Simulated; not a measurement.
The system is LaS.

```
La S
1.0
     0.00000    2.92700    2.92700
     2.92700    0.00000    2.92700
     2.92700    2.92700    0.00000
La S
1 1
Direct
  0.00000 0.00000 0.00000
  0.50000 0.50000 0.50000
```

Base run:

```yaml
Program: an electronic-structure code
Functional: LDA
Potentials_or_basis: built-in PAW
Cutoff: "420 eV (not typed: the program's choice for these potentials)"
k_mesh: 8 × 8 × 8
Occupations: fermi-dirac, width 0.05 eV
Spin: no spin polarisation
```

Its results: band gap on the k mesh none (metal or under the smearing width); pressure -3.8 GPa.

Problem. The run is repeated on the same cell with these changes: functional from LDA to r2SCAN; cutoff from 420 eV (not typed: the program's choice for these potentials) to 500 eV (not typed: the program's choice for these potentials). What comes out?

Solution. Band gap on the k mesh none (metal or under the smearing width); pressure 1.6 GPa.

Caveats: spin-orbit coupling is left out, which moves the levels of the heavy elements; the PAW data sets come from PBE, with cores solved anew for the run's functional, which leaves a small shift of forces and pressure; the magnetic or orbital state may not be the lowest (some runs).

Wall times with 2 atoms in the input: LDA band structure, 2.9 s; r2SCAN band structure, 11 s. They ran on 2 threads of AMD EPYC 7R13 (Zen 3). Launch command: `dft run input.yaml --threads 2 --pin off --max-ram 5632MiB --backend cpu --events-out ev --progress --plain --runs-dir out`. This isn't a like-for-like benchmark. The hosts were shared with other jobs. The program was a development build.
